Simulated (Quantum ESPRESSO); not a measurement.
## PbO (Litharge) in Quantum ESPRESSO: convergence with k mesh

The system is PbO (Litharge).

```
Pb O
1.0
     3.99000    0.00000    0.00000
     0.00000    3.99000    0.00000
     0.00000    0.00000    5.01000
Pb O
2 2
Direct
  0.50251 0.00029 0.76407
  0.98947 0.50782 0.24743
  0.49476 0.50656 0.99778
  0.99373 0.01242 0.00824
```

The cell isn't the ideal one: atoms moved at random, drawn with an rms of 0.05 Å.

```yaml
Program: Quantum ESPRESSO 7.5
Task: single point
Functional: PBE
Potentials_or_basis: PseudoDojo 0.4 SR PBE stringent
Cutoff: 1252 eV
Density_cutoff: 5007 eV
k_mesh: 1 × 1 × 1
Occupations: fermi-dirac, width 0.05 eV
Spin: no spin polarisation
```

These are the settings of the first run; the series varies k mesh, with any setting tied to it.

Hardware: 1 thread of Arm Neoverse V1, with other jobs on the host.

| k mesh | energy less the tightest run, at zero smearing (meV/atom) | pressure (GPa) | largest force (eV/Å) | gap on the mesh (eV) | SCF cycles | CPU time (s) | peak memory (GiB) |
| --- | --- | --- | --- | --- | --- | --- | --- |
| 1 × 1 × 1 | 888.90 | 10.62 | 1.909 | 1.923 | 12 | 6.9 | 0.13 |
| 2 × 2 × 1 | 67.73 | 1.80 | 0.596 | 1.082 | 12 | 22 | 0.15 |
| 2 × 2 × 2 | -1.81 | 2.14 | 0.370 | 1.106 | 12 | 43 | 0.2 |
| 3 × 3 × 2 | -1.42 | 2.44 | 0.279 | 2.108 | 11 | 51 | 0.19 |
| 4 × 4 × 3 | 1.04 | 2.49 | 0.295 | 1.124 | 11 | 130 | 0.26 |
| 5 × 5 × 4 | 0.01 | 2.47 | 0.293 | 1.578 | 11 | 240 | 0.37 |
| 6 × 6 × 4 | 0.00 | 2.47 | 0.293 | 1.125 | 11 | 360 | 0.48 |

Against the tightest run, the energy stays within 1 meV/atom from 5 × 5 × 4 on; the pressure stays within 0.1 GPa from 3 × 3 × 2 on; the largest force stays within 0.005 eV/Å from 4 × 4 × 3 on. Not settled before the last step: the gap on the mesh (to 0.01 eV). Meshes of other sizes hit other points, so gaps and Fermi surfaces needn't settle smoothly. The tightest run that finished is the yardstick and may itself not be fully converged.

Caveat, for the tightest run too: spin-orbit coupling is left out, which as a rule narrows the gap of such compounds by several tenths of an eV.
